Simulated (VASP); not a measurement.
# YbH3 (Fm-3m) in VASP: notebook

The runs below take YbH3 through single point, with PBE.

Program: VASP 6.6.1. These are calculated values, not measurements. Logs are shortened: lines on timing, memory, paths and dates and some standing lists are left out, and cuts for length are marked.

**1. The crystal as given**

It takes space group Fm-3m (No. 225, cubic). Conventional cell: a = 5.301 Å, b = 5.301 Å, c = 5.301 Å, α = 90.00°, β = 90.00°, γ = 90.00°. Yb (site symmetry m-3m) is surrounded by 8 H at 2.30 Å. H (site symmetry -43m) has 4 Yb at 2.30 Å and 4 H at 2.30 Å as nearest neighbours. H (site symmetry m-3m) has 8 H at 2.30 Å as nearest neighbours.

The cell comes from a database or a generator and needn't be the stable form of this composition.

**2. Single point, PBE**

File INCAR:

```
PREC = Accurate ; ENCUT = 520
EDIFF = 1E-6 ; ISMEAR = 0
SIGMA = 0.05 ; LREAL = False
LASPH = True ; NELM = 100
ALGO = Normal ; ISIF = 2
LWAVE = False ; LCHARG = False
GGA = PE ; NBANDS = 22
```

File KPOINTS:

```
Automatic mesh
0
Gamma
  8 8 8
```

File POSCAR:

```
YbH3
1.0
    0.0000000000      2.6504818554      2.6504818554
    2.6504818554      0.0000000000      2.6504818554
    2.6504818554      2.6504818554      0.0000000000
Yb H
1 3
Direct
    0.0000000000      0.0000000000      0.0000000000
    0.7500000000      0.7500000000      0.7500000000
    0.2500000000      0.2500000000      0.2500000000
    0.5000000000      0.5000000000      0.5000000000
```

Potentials or basis: VASP PAW PBE potentials, release 64 (Yb, H).

Run with:

```sh
$ cat potpaw_PBE.64/Yb/POTCAR potpaw_PBE.64/H/POTCAR > POTCAR
$ mpirun -np 1 vasp_std > vasp.out
```

OUTCAR:

```text
PREC = Accurate
   ENCUT = 520
   EDIFF = 1E-6
   ISMEAR = 0
   LREAL = False
   LASPH = True
   NELM = 100
   ISIF = 2
   GGA = PE

 ion  position               nearest neighbor table
   1  0.000  0.000  0.000-   2 2.30   2 2.30   2 2.30   2 2.30   3 2.30   3 2.30   3 2.30   3 2.30

   2  0.750  0.750  0.750-   1 2.30   1 2.30   1 2.30   1 2.30
   3  0.250  0.250  0.250-   1 2.30   1 2.30   1 2.30   1 2.30
   4  0.500  0.500  0.500-

  LATTYP: Found a face centered cubic cell.
 ALAT       =     5.3009637108

  Lattice vectors:

 A1 = (   0.0000000000,   2.6504818554,   2.6504818554)
 A2 = (   2.6504818554,   0.0000000000,   2.6504818554)
 A3 = (   2.6504818554,   2.6504818554,   0.0000000000)

Analysis of symmetry for initial positions (statically):
=====================================================================
 Subroutine PRICEL returns:
 Original cell was already a primitive cell.

 Routine SETGRP: Setting up the symmetry group for a
 face centered cubic supercell.

 Subroutine GETGRP returns: Found 48 space group operations
 (whereof 48 operations were pure point group operations)
 out of a pool of 48 trial point group operations.

The static configuration has the point symmetry O_h .

Analysis of symmetry for dynamics (positions and initial velocities):
=====================================================================
 Subroutine PRICEL returns:
 Original cell was already a primitive cell.

 Routine SETGRP: Setting up the symmetry group for a
 face centered cubic supercell.

 Subroutine GETGRP returns: Found 48 space group operations
 (whereof 48 operations were pure point group operations)
 out of a pool of 48 trial point group operations.

The dynamic configuration has the point symmetry O_h .

 Subroutine INISYM returns: Found 48 space group operations
 (whereof 48 operations are pure point group operations),
 and found     1 'primitive' translations

----------------------------------------------------------------------------------------

                                     Primitive cell

  volume of cell :      37.2396

  direct lattice vectors                    reciprocal lattice vectors
     0.000000000  2.650481855  2.650481855    -0.188644944  0.188644944  0.188644944
     2.650481855  0.000000000  2.650481855     0.188644944 -0.188644944  0.188644944
     2.650481855  2.650481855  0.000000000     0.188644944  0.188644944 -0.188644944

  length of vectors
     3.748347387  3.748347387  3.748347387     0.326742627  0.326742627  0.326742627

  position of ions in fractional coordinates (direct lattice)
     0.000000000  0.000000000  0.000000000
     0.750000000  0.750000000  0.750000000
     0.250000000  0.250000000  0.250000000
     0.500000000  0.500000000  0.500000000

  ion indices of the primitive-cell ions
   primitive index   ion index
                 1           1
                 2           2
                 3           3
                 4           4

----------------------------------------------------------------------------------------

 KPOINTS: Automatic mesh

Automatic generation of k-mesh.
 Grid dimensions read from file:
 generate k-points for:    8    8    8

 Generating k-lattice:

  Cartesian coordinates                     Fractional coordinates (reciprocal lattice)
    -0.023580618  0.023580618  0.023580618     0.125000000  0.000000000  0.000000000
     0.023580618 -0.023580618  0.023580618     0.000000000  0.125000000  0.000000000
     0.023580618  0.023580618 -0.023580618     0.000000000  0.000000000  0.125000000

  Length of vectors
     0.040842828  0.040842828  0.040842828

  Shift w.r.t. Gamma in fractional coordinates (k-lattice)
     0.000000000  0.000000000  0.000000000

 Subroutine IBZKPT returns following result:
 ===========================================

 Found     29 irreducible k-points:

 Following reciprocal coordinates:
            Coordinates               Weight
  0.000000  0.000000  0.000000      1.000000
  0.125000  0.000000  0.000000      8.000000
  0.250000  0.000000  0.000000      8.000000
  0.375000  0.000000  0.000000      8.000000
  0.500000  0.000000  0.000000      4.000000
  0.125000  0.125000  0.000000      6.000000
[... 16 lines left out ...]
  0.500000  0.250000  0.125000     48.000000
 -0.375000  0.250000  0.125000     24.000000
 [... further k-points ...]
   k-points           NKPTS =     29   k-points in BZ     NKDIM =     29   number of bands    NBANDS=     22
   number of dos      NEDOS =    301   number of ions     NIONS =      4
   total plane-waves  NPLWV =  21952
   dimension x,y,z NGX =    28 NGY =   28 NGZ =   28
   dimension x,y,z NGXF=    56 NGYF=   56 NGZF=   56
   ions per type =               1   3
   NGX,Y,Z   is equivalent  to a cutoff of  12.42, 12.42, 12.42 a.u.
   NGXF,Y,Z  is equivalent  to a cutoff of  24.84, 24.84, 24.84 a.u.
 SYSTEM =  unknown system
   PREC   = accura    normal or accurate (medium, high low for compatibility)
   ISTART =      0    job   : 0-new  1-cont  2-samecut
   ICHARG =      2    charge: 1-file 2-atom 10-const
   ISPIN  =      1    spin polarized calculation?
   LNONCOLLINEAR =      F non collinear calculations
   LSORBIT =      F    spin-orbit coupling
   LASPH  =      T    aspherical Exc in radial PAW
   ENCUT  =  520.0 eV  38.22 Ry    6.18 a.u.   6.97  6.97  6.97*2*pi/ulx,y,z
   NELM   =    100;   NELMIN=  2; NELMDL= -5     # of ELM steps
   EDIFF  = 0.1E-05   stopping-criterion for ELM
   LREAL  =      F    real-space projection
   EDIFFG = 0.1E-04   stopping-criterion for IOM
   NSW    =      0    number of steps for IOM
   IBRION =     -1    ionic relax: 0-MD 1-quasi-New 2-CG
   NFREE  =      0    steps in history (QN), initial steepest desc. (CG)
   ISIF   =      2    stress and relaxation
   ISYM   =      2    0-nonsym 1-usesym 2-fastsym
   POTIM  = 0.5000    time-step for ionic-motion
   TEBEG  =    0.0;   TEEND  =   0.0 temperature during run
   PSTRESS=    0.0 pullay stress
   NELECT =      27.0000    total number of electrons
   NUPDOWN=      -1.0000    fix difference up-down
   EMIN   =  10.00;   EMAX   =-10.00  energy-range for DOS
   EFERMI =   0.00;   METHOD = LEGACY
   ISMEAR =     0;   SIGMA  =   0.05  broadening in eV -4-tet -1-fermi 0-gaus
   EFERMI_NEDOS =   21; number of points for ismear=-14 and -15
   IALGO  =     38    algorithm
   IMIX   =      4    mixing-type and parameters
     AMIX     =   0.40;   BMIX     =  1.00
     AMIX_MAG =   1.60;   BMIX_MAG =  1.00
  volume/ion in A,a.u.               =       9.31        62.83
  Fermi-wavevector in a.u.,A,eV,Ry     =   1.470713  2.779244 29.429355  2.162997
  Thomas-Fermi vector in A             =   2.585936
   LORBIT       =      0    0 simple, 1 ext, 2 COOP (PROOUT), +10 PAW based schemes
   GGA     = PE    functional components
   LHFCALC =     F    Hartree Fock is set to
   AEXX    =    0.0000 exact exchange contribution
   IVDW    =     0    specifies the selected vdW correction
   LEPSILON=     F    determine dielectric tensor
   LRPA    =     F    only Hartree local field effects (RPA)
 non-spin polarized calculation
 Gauss-broadening in eV      SIGMA  =   0.05
  energy-cutoff  :      520.00
  volume of cell :       37.24
 maximum number of plane-waves:      1018
   NGX = 13   NGY = 13   NGZ = 13

 number of electron      26.9999992 magnetization

 Free energy of the ion-electron system (eV)
  ---------------------------------------------------
  ext. energy  EPLUGINS =         0.00000000
  ---------------------------------------------------
  free energy    TOTEN  =       -15.15208385 eV

  energy without entropy =      -15.14731468  energy(sigma->0) =      -15.14969927

 E-fermi :   1.0908     XC(G=0): -10.6298

 val. band max:        1.0789212668   @ k =   0.2500   0.1250   0.0000
 cond. band min:       1.0934685465   @ k =   0.3750   0.2500   0.0000
 fundamental gap:      0.0145472796
 Fermi energy:         1.0907791783

 k-point     1 :       0.0000    0.0000    0.0000
  band No.  band energies     occupation
      1     -49.9861      2.00000
      2     -22.0366      2.00000
      3     -22.0366      2.00000
      4     -22.0366      2.00000
      5      -7.0217      2.00000
      6      -0.1673      2.00000
[... 14 lines left out ...]
     21      12.4804      0.00000
     22      12.4804      0.00000

 k-point     2 :       0.1250    0.0000    0.0000
  band No.  band energies     occupation
      1     -49.9839      2.00000
      2     -22.0900      2.00000
      3     -22.0428      2.00000
      4     -22.0428      2.00000
      5      -6.7043      2.00000
      6      -0.3962      2.00000
[... 14 lines left out ...]
     21      13.3166      0.00000
     22      13.3166      0.00000

 k-point     3 :       0.2500    0.0000    0.0000
  band No.  band energies     occupation
      1     -49.9787      2.00000
      2     -22.2157      2.00000
      3     -22.0578      2.00000
      4     -22.0578      2.00000
      5      -5.8342      2.00000
      6      -1.1057      2.00000
[... 14 lines left out ...]
     21      15.0867      0.00000
     22      15.0867      0.00000

 k-point     4 :       0.3750    0.0000    0.0000
  band No.  band energies     occupation
      1     -49.9735      2.00000
      2     -22.3368      2.00000
      3     -22.0727      2.00000
      4     -22.0727      2.00000
      5      -4.6385      2.00000
      6      -2.1163      2.00000
[... 14 lines left out ...]
     21      13.8214      0.00000
     22      13.8214      0.00000

 k-point     5 :       0.5000    0.0000    0.0000
  band No.  band energies     occupation
      1     -49.9714      2.00000
      2     -22.3858      2.00000
      3     -22.0789      2.00000
      4     -22.0789      2.00000
      5      -3.6131      2.00000
      6      -3.0444      2.00000
[... 14 lines left out ...]
     21      12.6351      0.00000
     22      12.6351      0.00000

 k-point     6 :       0.1250    0.1250    0.0000
  band No.  band energies     occupation
      1     -49.9832      2.00000
      2     -22.0905      2.00000
      3     -22.0533      2.00000
      4     -22.0533      2.00000
      5      -6.5997      2.00000
      6      -0.4773      2.00000
[... 14 lines left out ...]
     21      12.8203      0.00000
     22      14.3832      0.00000

 k-point     7 :       0.2500    0.1250    0.0000
  band No.  band energies     occupation
      1     -49.9790      2.00000
      2     -22.1829      2.00000
      3     -22.0714      2.00000
      4     -22.0676      2.00000
      5      -5.9158      2.00000
      6      -0.9906      2.00000
[... 324 lines left out ...]
      6      -2.0523      2.00000
[... 14 lines left out ...]
     21      11.4385      0.00000
     22      13.8520      0.00000

 k-point    21 :       0.5000    0.5000    0.0000
  band No.  band energies     occupation
      1     -49.9666      2.00000
      2     -22.3696      2.00000
      3     -22.1502      2.00000
      4     -22.1502      2.00000
      5      -2.7870      2.00000
      6      -2.2773      2.00000
[... 14 lines left out ...]
     21      10.0185      0.00000
     22      12.5393      0.00000

 k-point    22 :       0.3750    0.2500    0.1250
  band No.  band energies     occupation
      1     -49.9749      2.00000
      2     -22.2471      2.00000
      3     -22.1184      2.00000
      4     -22.0777      2.00000
      5      -5.1235      2.00000
      6      -1.4367      2.00000
[... 14 lines left out ...]
     21      12.5495      0.00000
     22      15.0532      0.00000

 k-point    23 :       0.5000    0.2500    0.1250
  band No.  band energies     occupation
      1     -49.9707      2.00000
      2     -22.3094      2.00000
      3     -22.1576      2.00000
      4     -22.0958      2.00000
      5      -4.0298      2.00000
      6      -2.0026      2.00000
[... 14 lines left out ...]
     21      11.9276      0.00000
     22      14.3733      0.00000

 k-point    24 :      -0.3750    0.2500    0.1250
  band No.  band energies     occupation
      1     -49.9690      2.00000
      2     -22.3354      2.00000
      3     -22.1710      2.00000
      4     -22.1055      2.00000
      5      -2.9360      2.00000
      6      -2.8897      2.00000
[... 14 lines left out ...]
     21      12.6206      0.00000
     22      14.1093      0.00000

 [... further k-points ...]

------------------------ aborting loop because EDIFF is reached ----------------------------------------

  FORCE on cell =-STRESS in cart. coord.  units (eV):
  Direction    XX          YY          ZZ          XY          YZ          ZX
  --------------------------------------------------------------------------------------
  -------------------------------------------------------------------------------------
  Total       -2.0572411     -2.0572411     -2.0572411      0.0000000      0.0000000     -0.0000000
  in kB      -88.5097830    -88.5097830    -88.5097830      0.0000000      0.0000000     -0.0000000
  external PRESSURE =     -88.5097830 kB  Pullay stress =       0.0000000 kB

 VOLUME and BASIS-vectors are now :
 -----------------------------------------------------------------------------
  energy-cutoff  :      520.00
  volume of cell :       37.24
      direct lattice vectors                 reciprocal lattice vectors
     0.000000000  2.650481855  2.650481855    -0.188644944  0.188644944  0.188644944
     2.650481855  0.000000000  2.650481855     0.188644944 -0.188644944  0.188644944
     2.650481855  2.650481855  0.000000000     0.188644944  0.188644944 -0.188644944

 POSITION                                       TOTAL-FORCE (eV/Angst)
 -----------------------------------------------------------------------------------
      0.00000      0.00000      0.00000        -0.000000      0.000000      0.000000
      3.97572      3.97572      3.97572        -0.000000     -0.000000     -0.000000
      1.32524      1.32524      1.32524         0.000000      0.000000      0.000000
      2.65048      2.65048      2.65048        -0.000000      0.000000      0.000000
 -----------------------------------------------------------------------------------
    total drift:                               -0.000000     -0.000000      0.000000

  FREE ENERGIE OF THE ION-ELECTRON SYSTEM (eV)
  ---------------------------------------------------
  free  energy   TOTEN  =       -15.1520838487 eV

  energy  without entropy=      -15.1473146827  energy(sigma->0) =      -15.14969927
```

Run time: 44 s. Hardware: 1 thread of Intel Xeon Platinum 8259CL at 2.50GHz (Skylake/Cascade Lake), shared host; peak memory 0.18 GiB.

Results:

```yaml
Free_energy: -15.1521 eV
Pressure: -8.9 GPa
Band_gap_on_the_k_mesh: none (metal or under the smearing width)
```

Caveat: without U or exact exchange the f levels are misplaced, which can close gaps and shift moments and volumes. The run has no spin-orbit coupling, so splittings on Yb are missing.

**3. Single point, PBE**

This run uses another cell than the first one, of 9.55 Å³/atom, 1.025 times its volume.

File INCAR:

```
PREC = Accurate ; ENCUT = 520
EDIFF = 1E-6 ; ISMEAR = 0
SIGMA = 0.05 ; LREAL = False
LASPH = True ; NELM = 100
ALGO = Normal ; ISIF = 2
LWAVE = False ; LCHARG = True
GGA = PE ; LELF = True
LVHAR = True ; NBANDS = 22
```

KPOINTS is that of step 2.

File POSCAR:

```
YbH3
1.0
    0.0000000000      2.6726626511      2.6726626511
    2.6726626511      0.0000000000      2.6726626511
    2.6726626511      2.6726626511      0.0000000000
Yb H
1 3
Direct
    0.0000000000      0.0000000000      0.0000000000
    0.7500000000      0.7500000000      0.7500000000
    0.2500000000      0.2500000000      0.2500000000
    0.5000000000      0.5000000000      0.5000000000
```

Potentials or basis: VASP PAW PBE potentials, release 64 (Yb, H).

Run with:

```sh
$ cat potpaw_PBE.64/Yb/POTCAR potpaw_PBE.64/H/POTCAR > POTCAR
$ mpirun -np 1 vasp_std > vasp.out
```

It took 47 s on 1 thread of Intel Xeon Platinum 8259CL at 2.50GHz (Skylake/Cascade Lake), shared host; peak memory 0.18 GiB.

It converged, with:

| Property | Result |
| --- | --- |
| Free energy | -15.1003 eV |
| Pressure | -9.9 GPa |
| Band gap on the k mesh | none (metal or under the smearing width) |

Levels at points of the mesh, in eV from the Fermi level:
| k point | band 11 | band 12 | band 13 | band 14 | band 15 | band 16 |
| --- | --- | --- | --- | --- | --- | --- |
| (0.00, 0.00, 0.00) | -0.26 | -0.26 | 1.19 | 2.42 | 3.29 | 3.29 |
| (0.50, 0.00, 0.00) | -0.28 | -0.27 | -0.26 | 1.18 | 3.08 | 3.08 |
| (0.50, 0.50, 0.00) | -0.29 | -0.29 | -0.29 | -0.20 | 6.62 | 6.69 |

Caveat: without U or exact exchange the f levels are misplaced, which can close gaps and shift moments and volumes. Spin polarisation is off, so any magnetic state and its effect on volume and gap are missing.
